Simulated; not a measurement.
Run this with the program, Python API and show what comes out.

`run_plan.py`:
```python
# -*- coding: utf-8 -*-
from dataclasses import replace
import warnings

import dft

warnings.simplefilter("ignore", dft.DeckWarning)

xtal = (
    dft.Lattice.from_parameters(7.551069, 7.551069, 7.551069, alpha=110.50857, beta=110.50857, gamma=107.41586)
    .atom("Y", (0.875, 0.756421, 0.381421))
    .atom("Y", (0.506421, 0.125, 0.881421))
    .atom("Y", (0.375, 0.493579, 0.618579))
    .atom("Y", (0.243579, 0.625, 0.118579))
    .atom("Mg", (0.0, 0.0, 0.0))
    .atom("Mg", (0.75, 0.25, 0.5))
    .atom("Se", (0.507929, 0.378263, 0.261964))
    .atom("Se", (0.754035, 0.492071, 0.870334))
    .atom("Se", (0.116299, 0.245965, 0.738036))
    .atom("Se", (0.621737, 0.883701, 0.129666))
    .atom("Se", (0.242071, 0.004035, 0.370334))
    .atom("Se", (0.995965, 0.366299, 0.238036))
    .atom("Se", (0.633701, 0.871737, 0.629666))
    .atom("Se", (0.128263, 0.757929, 0.761964))
)

base = (
    xtal.calculation()
    .kpoints(3)
    .functional("lda")
    .occupations("fixed")
    .basis(510)
)
for repeats in [(1, 1, 1), (2, 1, 1), (2, 2, 1), (2, 2, 2)]:
    told = replace(base, crystal=xtal.supercell(*repeats)).session().plan(dry_run=True).describe()
    print(repeats, "bands", told.n_bands, "plane waves", tuple(told.n_pw_range), "k-points", len(told.kweights), "grid", tuple(told.fft_dense), "symmetry operations", told.n_sym_ops)
```

```console
$ python run_plan.py
(1, 1, 1) bands 116 plane waves (8649, 8674) k-points 6 grid (60, 60, 60) symmetry operations 8
(2, 1, 1) bands 231 plane waves (17303, 17336) k-points 10 grid (120, 60, 60) symmetry operations 4
(2, 2, 1) bands 461 plane waves (34599, 34675) k-points 10 grid (120, 120, 60) symmetry operations 8
(2, 2, 2) bands 922 plane waves (69261, 69397) k-points 6 grid (120, 120, 120) symmetry operations 64
```

The structure comes from a database and needn't be a stable phase.

(A comment or docstring line of the script was reworded after the run, the code is as it ran.)

Time and hardware: the run behind this (14 atoms in its input) took 3.9 s of wall time on one thread of Arm Neoverse V2. The host was shared with other jobs. The program was a development build.
